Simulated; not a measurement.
Crystal: MgTe.

```xyz
2
Lattice="0.0000 2.9724 2.9724 2.9724 0.0000 2.9724 2.9724 2.9724 0.0000" Properties=species:S:1:pos:R:3 pbc="T T T"
Te    2.9724    2.9724    2.9724
Mg    0.0000    0.0000    0.0000
```

The cell comes from a database or a generator and needn't be the stable form of this composition.

* Program: an electronic-structure code
* Task: relaxation of cell and atoms
* Functional: PBE
* Dispersion: D3(BJ)
* Potentials or basis: built-in PAW
* Cutoff: 420 eV (not typed: the program's choice for these potentials)
* k mesh: 8 × 8 × 8
* Occupations: fermi-dirac, width 0.05 eV
* Spin: no spin polarisation

At the start: volume 26.26 Å³/atom.

Where does the relaxation end?

It ends after 4 steps and the volume is 25.37 Å³/atom (-3.4 %); space group Fm-3m (No. 225, to 0.05 Å).

The path:
| step | energy change (eV) | largest force (eV/Å) | volume (Å³) |
| --- | --- | --- | --- |
| 1 | 0.0000 | 0.0000 | 52.52 |
| 2 | -0.0089 | 0.0000 | 50.11 |
| 3 | -0.0100 | 0.0000 | 50.75 |
| 4 | -0.0099 | 0.0000 | 50.75 |

Final structure:
```
Te Mg
1.0
     0.00000    2.93851    2.93851
     2.93851    0.00000    2.93851
     2.93851    2.93851    0.00000
Te Mg
1 1
Direct
  0.50000 0.50000 0.50000
  0.00000 0.00000 0.00000
```

Caveat: the plane-wave basis is chosen anew once the cell has moved, so the energies of steps on either side of that aren't comparable.

The PBE+D3(BJ) cell relaxation behind this (2 atoms in its input) took 2.3 s of wall time on 2 threads of Intel Xeon 6975P-C (Granite Rapids), with a peak memory of 0.38 GiB. The command was `dft run input.yaml --threads 2 --pin off --max-ram 5632MiB --backend cpu --events-out ev --progress --plain --runs-dir out`. The host was shared, so the time is rough. The program was a development build.
